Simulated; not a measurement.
Input of a run:

File input.yaml:

```yaml
crystal:
  lattice:
    - [0.0, 2.8304, 2.8304]
    - [2.8304, 0.0, 2.8304]
    - [2.8304, 2.8304, 0.0]
  atoms:
    - { symbol: As, position: [0.75, 0.75, 0.75], spin: 0.5 }
    - { symbol: Al, position: [0.0, 0.0, 0.0] }
hamiltonian:
  xc: { exchange: pbe, correlation: none }
  pseudopotentials: { kind: paw, source: dft }
magnetization:
  spin_polarized: true
kpoints:
  mp_grid: { grid: [8, 8, 8] }
scf:
  occupations: { method: gaussian, width: 0.01 }
output:
  eigenvalues: true
dielectric:
  method: response
```

Potentials or basis: built-in PAW earlier set.

Run with:

```sh
$ dft run input.yaml --threads 1 --pin off --max-ram 2560MiB --backend cpu --events-out ev --progress --plain --runs-dir out
```

Q: Predict the electronic dielectric tensor (diagonal).

A: 8.99.

Q: Predict the Born charges (mean of the diagonal).

A: As -2.12; Al +2.12 e.

Q: Predict the net moment.

A: 0.00 μB per cell.

Q: Predict the band gap on the k mesh.

A: 1.68 eV, indirect (least direct gap 2.15 eV).

Born effective charge tensors (e):
atom 1, As
```
-2.12  0.00  0.00
 0.00 -2.12  0.00
 0.00  0.00 -2.12
```
atom 2, Al
```
2.12 0.00 0.00
0.00 2.12 0.00
0.00 0.00 2.12
```

**The experiment to reproduce.**

From a printed reference work, textbook, for a bulk crystal of AlAs: high-frequency dielectric constant 8.16.

A measured high-frequency dielectric constant of AlAs is 8.16 (a printed reference work, textbook); the calculated 8.99 misses it by +10.2 %.

Time and hardware: the run behind this (2 atoms in its input) took 4.5 min on one thread of Arm Neoverse V1, with a peak memory of 1.4 GiB. The host was shared, and the program was a development build.
